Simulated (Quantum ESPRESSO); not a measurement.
# CsH (Fm-3m) in Quantum ESPRESSO: further runs

One crystal, CsH, is run at these levels: PW91, AM05, BLYP, vdW-DF-cx; tasks: phonons.

Program: Quantum ESPRESSO 7.5. These are calculated values, not measurements. Logs are shortened: lines on timing, memory, paths and dates and some standing lists are left out, and cuts for length are marked.

## 1. Starting point

It takes space group Fm-3m (No. 225, cubic). The conventional cell has a = 6.376 Å, b = 6.376 Å, c = 6.376 Å, α = 90.00°, β = 90.00°, γ = 90.00°. Cs (site symmetry m-3m) is surrounded by 6 H at 3.19 Å. H (site symmetry m-3m) has 6 Cs at 3.19 Å as nearest neighbours.

## 2. Phonons, PW91

pw.in

```
&CONTROL
  calculation = 'scf'
  prefix = 'pwscf'
  outdir = './tmp'
  pseudo_dir = './pseudo'
  tprnfor = .true.
  tstress = .true.
  disk_io = 'low'
/
&SYSTEM
  ibrav = 0
  A = 4.50851284
  nat = 2
  ntyp = 2
  ecutwfc = 72
  nbnd = 10
  input_dft = 'pw91'
  occupations = 'smearing'
  smearing = 'fd'
  degauss = 0.00367493
/
&ELECTRONS
  conv_thr = 4d-10
  electron_maxstep = 120
  mixing_beta = 0.5
/
ATOMIC_SPECIES
Cs   132.9055 Cs.upf
H      1.0080 H.upf
CELL_PARAMETERS alat
   0.0000000000    0.7071067807    0.7071067807
   0.7071067807    0.0000000000    0.7071067807
   0.7071067807    0.7071067807    0.0000000000
ATOMIC_POSITIONS alat
Cs     0.0000000000    0.0000000000    0.0000000000
H      0.7071067807    0.7071067807    0.7071067807
K_POINTS automatic
4 4 4 1 1 1
```

relax.in

```
&CONTROL
  calculation = 'vc-relax'
  prefix = 'pwscf'
  outdir = './tmp'
  pseudo_dir = './pseudo'
  tprnfor = .true.
  tstress = .true.
  disk_io = 'low'
  nstep = 40
  forc_conv_thr = 0.0001
  etot_conv_thr = 1d-06
/
&SYSTEM
  ibrav = 0
  A = 4.50851284
  nat = 2
  ntyp = 2
  ecutwfc = 72
  nbnd = 10
  input_dft = 'pw91'
  occupations = 'smearing'
  smearing = 'fd'
  degauss = 0.00367493
/
&ELECTRONS
  conv_thr = 4d-10
  electron_maxstep = 120
  mixing_beta = 0.5
/
&IONS
  ion_dynamics = 'bfgs'
/
&CELL
  cell_dynamics = 'bfgs'
  press = 0
  press_conv_thr = 0.2
/
ATOMIC_SPECIES
Cs   132.9055 Cs.upf
H      1.0080 H.upf
CELL_PARAMETERS alat
   0.0000000000    0.7071067807    0.7071067807
   0.7071067807    0.0000000000    0.7071067807
   0.7071067807    0.7071067807    0.0000000000
ATOMIC_POSITIONS alat
Cs     0.0000000000    0.0000000000    0.0000000000
H      0.7071067807    0.7071067807    0.7071067807
K_POINTS automatic
4 4 4 1 1 1
```

scf2.in

```
&CONTROL
  calculation = 'scf'
  prefix = 'pwscf'
  outdir = './tmp'
  pseudo_dir = './pseudo'
  tprnfor = .true.
  tstress = .true.
  disk_io = 'low'
/
&SYSTEM
  ibrav = 0
  A = 4.53002166
  nat = 2
  ntyp = 2
  ecutwfc = 72
  nbnd = 10
  input_dft = 'pw91'
  occupations = 'fixed'
/
&ELECTRONS
  conv_thr = 1d-13
  electron_maxstep = 120
  mixing_beta = 0.5
  startingpot = 'file'
  startingwfc = 'file'
/
ATOMIC_SPECIES
Cs   132.9055 Cs.upf
H      1.0080 H.upf
CELL_PARAMETERS alat
   0.0000000000    0.7071067812    0.7071067812
   0.7071067812    0.0000000000    0.7071067812
   0.7071067812    0.7071067812    0.0000000000
ATOMIC_POSITIONS alat
Cs     0.0000000000    0.0000000000    0.0000000000
H      0.7071067812    0.7071067812    0.7071067812
K_POINTS automatic
4 4 4 1 1 1
```

ph.in

```
phonons of CsH
&INPUTPH
  prefix = 'pwscf'
  outdir = './tmp'
  tr2_ph = 1d-18
  fildyn = 'dyn'
  niter_ph = 90
  alpha_mix(1) = 0.7
  epsil = .true.
/
0.0000000000 0.0000000000 0.0000000000
```

dynmat.in

```
&INPUT
  fildyn = 'dyn'
  asr = 'crystal'
  lperm = .true.
  filout = 'dynmat.disp'
  fileig = 'dynmat.eig'
/
```

dynmat_lo.in

```
&INPUT
  fildyn = 'dyn'
  asr = 'crystal'
  filout = 'dynmat_lo.disp'
  fileig = 'dynmat_lo.eig'
  q(1) = 0
  q(2) = 0
  q(3) = 1
/
```

Potentials or basis: PseudoDojo 0.4.1 SR PBE standard.

The run is started by

```sh
$ OMP_NUM_THREADS=1 pw.x -in pw.in > pw.out
$ OMP_NUM_THREADS=1 pw.x -in relax.in > relax.out
$ OMP_NUM_THREADS=1 pw.x -in scf2.in > scf2.out
$ OMP_NUM_THREADS=1 ph.x -in ph.in > ph.out
$ OMP_NUM_THREADS=1 dynmat.x -in dynmat.in > dynmat.out
$ OMP_NUM_THREADS=1 dynmat.x -in dynmat_lo.in > dynmat_lo.out
```

pw.out:

```text
This program is part of the open-source Quantum ESPRESSO suite
     for quantum simulation of materials; please cite
         "P. Giannozzi et al., J. Phys.:Condens. Matter 21 395502 (2009);
         "P. Giannozzi et al., J. Phys.:Condens. Matter 29 465901 (2017);
         "P. Giannozzi et al., J. Chem. Phys. 152 154105 (2020);
     in publications or presentations arising from this work. More details at

     IMPORTANT: XC functional enforced from input :
     Exchange-correlation= PW91
                           (   1   4   2   2   0   0   0)
     Any further DFT definition will be discarded
     Please, verify this is what you really want

     Message from routine setup:
     using ibrav=0 with symmetry is DISCOURAGED, use correct ibrav instead

     G-vector sticks info
     --------------------
     sticks:   dense  smooth     PW     G-vecs:    dense   smooth      PW
     Sum        1429    1429    421                35989    35989    5601

     Using Slab Decomposition

     bravais-lattice index     =            0
     lattice parameter (alat)  =       8.5199  a.u.
     unit-cell volume          =     437.3021 (a.u.)^3
     number of atoms/cell      =            2
     number of atomic types    =            2
     number of electrons       =        10.00
     number of Kohn-Sham states=           10
     kinetic-energy cutoff     =      72.0000  Ry
     charge density cutoff     =     288.0000  Ry
     scf convergence threshold =      4.0E-10
     mixing beta               =       0.5000
     number of iterations used =            8  plain     mixing
     Exchange-correlation= PW91
                           (   1   4   2   2   0   0   0)

     celldm(1)=   8.519854  celldm(2)=   0.000000  celldm(3)=   0.000000
     celldm(4)=   0.000000  celldm(5)=   0.000000  celldm(6)=   0.000000

     crystal axes: (cart. coord. in units of alat)
               a(1) = (   0.000000   0.707107   0.707107 )
               a(2) = (   0.707107   0.000000   0.707107 )
               a(3) = (   0.707107   0.707107   0.000000 )

     reciprocal axes: (cart. coord. in units 2 pi/alat)
               b(1) = ( -0.707107  0.707107  0.707107 )
               b(2) = (  0.707107 -0.707107  0.707107 )
               b(3) = (  0.707107  0.707107 -0.707107 )

     PseudoPot. # 1 for Cs read from file:
     Cs.upf
     Pseudo is Norm-conserving + core correction, Zval =  9.0
     Generated using ONCVPSP code by D. R. Hamann
     Using radial grid of 2414 points,  8 beta functions with:
                l(1) =   0
                l(2) =   0
                l(3) =   1
                l(4) =   1
                l(5) =   2
                l(6) =   2
                l(7) =   3
                l(8) =   3

     PseudoPot. # 2 for H  read from file:
     H.upf
     Pseudo is Norm-conserving, Zval =  1.0
     Generated using ONCVPSP code by D. R. Hamann
     Using radial grid of 1166 points,  3 beta functions with:
                l(1) =   0
                l(2) =   0
                l(3) =   1

     atomic species   valence    mass     pseudopotential
     Cs                9.00   132.90550     Cs( 1.00)
     H                 1.00     1.00800     H ( 1.00)

     48 Sym. Ops., with inversion, found

   Cartesian axes

     site n.     atom                  positions (alat units)
         1        Cs     tau(   1) = (   0.0000000   0.0000000   0.0000000  )
         2        H      tau(   2) = (   0.7071068   0.7071068   0.7071068  )

     number of k points=    10  Fermi-Dirac smearing, width (Ry)=  0.0037
                       cart. coord. in units 2pi/alat
        k(    1) = (   0.0883883   0.0883883   0.0883883), wk =   0.0625000
        k(    2) = (   0.2651650   0.2651650  -0.0883883), wk =   0.1875000
        k(    3) = (  -0.2651650  -0.2651650   0.4419417), wk =   0.1875000
        k(    4) = (  -0.0883883  -0.0883883   0.2651650), wk =   0.1875000
        k(    5) = (   0.4419417   0.0883883   0.0883883), wk =   0.1875000
        k(    6) = (  -0.0883883  -0.4419417   0.6187184), wk =   0.3750000
        k(    7) = (   0.0883883  -0.2651650   0.4419417), wk =   0.3750000
        k(    8) = (  -0.6187184   0.0883883   0.0883883), wk =   0.1875000
        k(    9) = (   0.2651650   0.2651650   0.2651650), wk =   0.0625000
        k(   10) = (  -0.2651650  -0.2651650   0.7954951), wk =   0.1875000

     Dense  grid:    35989 G-vectors     FFT dimensions: (  48,  48,  48)

     Initial potential from superposition of free atoms

     starting charge       9.9618, renormalised to      10.0000
     Starting wfcs are    6 randomized atomic wfcs +    4 random wfcs

     Self-consistent Calculation

     iteration #  1     ecut=    72.00 Ry     beta= 0.50
     Davidson diagonalization with overlap
     ethr =  1.00E-02,  avg # of iterations =  6.4

     total energy              =     -47.97557137 Ry
     estimated scf accuracy    <       0.17905936 Ry

     iteration #  2     ecut=    72.00 Ry     beta= 0.50
     Davidson diagonalization with overlap
     ethr =  1.79E-03,  avg # of iterations =  1.8

     total energy              =     -48.00032277 Ry
     estimated scf accuracy    <       0.00452572 Ry

     iteration #  3     ecut=    72.00 Ry     beta= 0.50
     Davidson diagonalization with overlap
     ethr =  4.53E-05,  avg # of iterations =  7.6

     total energy              =     -48.00160343 Ry
     estimated scf accuracy    <       0.00067512 Ry

     iteration #  4     ecut=    72.00 Ry     beta= 0.50
     Davidson diagonalization with overlap
     ethr =  6.75E-06,  avg # of iterations =  4.6

     total energy              =     -48.00171623 Ry
     estimated scf accuracy    <       0.00004236 Ry

     iteration #  5     ecut=    72.00 Ry     beta= 0.50
     Davidson diagonalization with overlap
     ethr =  4.24E-07,  avg # of iterations =  4.2

     total energy              =     -48.00173889 Ry
     estimated scf accuracy    <       0.00001244 Ry

     iteration #  6     ecut=    72.00 Ry     beta= 0.50
     Davidson diagonalization with overlap
     ethr =  1.24E-07,  avg # of iterations =  2.0

     total energy              =     -48.00174211 Ry
     estimated scf accuracy    <       0.00000009 Ry

     iteration #  7     ecut=    72.00 Ry     beta= 0.50
     Davidson diagonalization with overlap
     ethr =  8.72E-10,  avg # of iterations =  5.7

     total energy              =     -48.00174266 Ry
     estimated scf accuracy    <          8.2E-09 Ry

     iteration #  8     ecut=    72.00 Ry     beta= 0.50
     Davidson diagonalization with overlap
     ethr =  8.18E-11,  avg # of iterations =  3.7

     total energy              =     -48.00174266 Ry
     estimated scf accuracy    <          3.3E-09 Ry

     iteration #  9     ecut=    72.00 Ry     beta= 0.50
     Davidson diagonalization with overlap
     ethr =  3.29E-11,  avg # of iterations =  2.2

     End of self-consistent calculation

          k = 0.0884 0.0884 0.0884 (  4525 PWs)   bands (ev):

   -18.1453  -4.7557  -4.6311  -4.6311   1.8108   8.0056   8.6169   8.6169
     8.9902   9.9161

          k = 0.2652 0.2652-0.0884 (  4522 PWs)   bands (ev):

   -18.1018  -5.1602  -4.7724  -4.6685   2.6321   6.6948   7.8180   8.5736
     9.6290  10.1198

          k =-0.2652-0.2652 0.4419 (  4498 PWs)   bands (ev):

   -18.0760  -5.3894  -4.7824  -4.7360   3.0689   5.9417   7.9923   8.3214
    10.2577  11.7576

          k =-0.0884-0.0884 0.2652 (  4529 PWs)   bands (ev):

   -18.1199  -4.9773  -4.6999  -4.6880   2.2493   7.3328   7.8788   8.8306
     9.3213   9.8586

          k = 0.4419 0.0884 0.0884 (  4519 PWs)   bands (ev):

   -18.0841  -5.1824  -4.8201  -4.7950   2.4495   6.9400   7.5905   9.3978
     9.7787  10.8537

          k =-0.0884-0.4419 0.6187 (  4505 PWs)   bands (ev):

   -18.0584  -5.2150  -5.0319  -4.8586   2.5693   6.9747   7.7923   8.9819
    10.6904  11.4029

          k = 0.0884-0.2652 0.4419 (  4509 PWs)   bands (ev):

   -18.0763  -5.2603  -4.8924  -4.7537   2.7777   6.6072   7.5756   8.7642
    10.0774  11.0233

          k =-0.6187 0.0884 0.0884 (  4505 PWs)   bands (ev):

   -18.0587  -5.2790  -4.9303  -4.8606   2.2743   6.6597   8.4689  10.2095
    10.3477  11.8780

          k = 0.2652 0.2652 0.2652 (  4525 PWs)   bands (ev):

   -18.0909  -5.3364  -4.6962  -4.6962   2.9689   6.0064   8.2005   8.2005
     9.8919  10.8629

          k =-0.2652-0.2652 0.7955 (  4501 PWs)   bands (ev):

   -18.0656  -5.2697  -4.9985  -4.7647   2.8284   6.5096   7.8102   8.8112
    10.6109  10.7883

     the Fermi energy is     4.6222 ev

!    total energy              =     -48.00174266 Ry
     estimated scf accuracy    <          7.5E-11 Ry
     smearing contrib. (-TS)   =      -0.00000000 Ry
     internal energy E=F+TS    =     -48.00174266 Ry

     The total energy is F=E-TS. E is the sum of the following terms:
     one-electron contribution =      -7.05398672 Ry
     hartree contribution      =       6.41642955 Ry
     xc contribution           =     -14.53346347 Ry
     ewald contribution        =     -32.83072202 Ry

     convergence has been achieved in   9 iterations

     Forces acting on atoms (cartesian axes, Ry/au):

     atom    1 type  1   force =     0.00000000    0.00000000   -0.00000000
     atom    2 type  2   force =    -0.00000000   -0.00000000    0.00000000

     Total force =     0.000000     Total SCF correction =     0.000000

     Computing stress (Cartesian axis) and pressure

          total   stress  (Ry/bohr**3)                   (kbar)     P=        1.36
   0.00000923  -0.00000000  -0.00000000            1.36       -0.00       -0.00
  -0.00000000   0.00000923  -0.00000000           -0.00        1.36       -0.00
  -0.00000000  -0.00000000   0.00000923           -0.00       -0.00        1.36

=------------------------------------------------------------------------------=
   JOB DONE.
=------------------------------------------------------------------------------=
```

Run time: 1.7 min. Hardware: 1 thread of Intel Xeon 6975P-C (Granite Rapids), shared host; peak memory 0.11 GiB.

Results:

| Quantity | Value |
| --- | --- |
| Free energy | -653.0974 eV |
| Relaxed volume | 32.87 Å³/atom |
| Relaxed cell | a = 4.530 Å, b = 4.530 Å, c = 4.530 Å, α = 60.00°, β = 60.00°, γ = 60.00° |
| Space group after relaxing (to 0.05 Å) | Fm-3m (No. 225) |
| Pressure after relaxing | 0.0 GPa |
| Electronic dielectric tensor (diagonal) | 3.01 |
| Born charges (mean of the diagonal) | Cs +1.13; H -1.12 e |
| Highest phonon frequency at Γ, LO-TO splitting left out | 364 cm⁻¹ |
| Static dielectric tensor (diagonal) | 10.43 |

Step by step:
| step | energy change (eV) | largest force (eV/Å) | pressure (GPa) | volume (Å³) |
| --- | --- | --- | --- | --- |
| 1 | 0.0000 | 0.0000 | 0.14 | 64.80 |
| 2 | 0.0000 | 0.0000 | 0.13 | 64.85 |
| 3 | -0.0001 | 0.0000 | 0.12 | 64.90 |
| 4 | -0.0001 | 0.0000 | 0.11 | 64.97 |
| 5 | -0.0002 | 0.0000 | 0.09 | 65.08 |
| 6 | -0.0003 | 0.0000 | 0.07 | 65.25 |
| 7 | -0.0004 | 0.0000 | 0.03 | 65.50 |
| 8 | -0.0004 | 0.0000 | 0.00 | 65.73 |
| 9 | -0.0004 | 0.0000 | 0.00 | 65.73 |

Final structure:
```
Cs H
1.0
     0.00000    3.20321    3.20321
     3.20321    0.00000    3.20321
     3.20321    3.20321    0.00000
Cs H
1 1
Direct
  0.00000 0.00000 0.00000
  0.50000 0.50000 0.50000
```

Levels at points of the mesh, in eV from the valence-band top:
| k point | band 3 | band 4 | band 5 | band 6 | band 7 | band 8 |
| --- | --- | --- | --- | --- | --- | --- |
| (0.12, 0.12, 0.12) | -7.72 | -7.72 | -1.24 | 4.93 | 5.54 | 5.54 |

Phonon frequencies in cm⁻¹ (negative: imaginary):
```csv
q point,frequencies
"(0.000, 0.000, 0.000)",5 5 5 364 364 364
```

Electronic dielectric tensor:
```
3.01 0.00 0.00
0.00 3.01 0.00
0.00 0.00 3.01
```

Born effective charge tensors (e):
atom 1, Cs
```
1.13 0.00 0.00
0.00 1.13 0.00
0.00 0.00 1.13
```
atom 2, H
```
-1.12  0.00  0.00
 0.00 -1.12  0.00
 0.00  0.00 -1.12
```

Optical modes at Γ, degenerate ones joined, polar ones without the macroscopic field:
```tsv
cm⁻¹	components	symmetry	active in	IR intensity, summed ((D/Å)²/amu)
358	3	T1u	IR	87.85
```

Zone-centre frequencies without and with the macroscopic field along z (cm⁻¹):
```tsv
	optical modes in rising order
without	358 358 358
with the field	358 358 666
```

Static dielectric tensor, electrons and zone-centre modes:
```
10.43  0.00  0.00
 0.00 10.43  0.00
 0.00  0.00 10.43
```

Caveat: the potentials were made for another functional, which shifts forces and pressure. Spin-orbit coupling is left out, which matters for the levels of Cs.

(Part 1 of 4 ends here.)
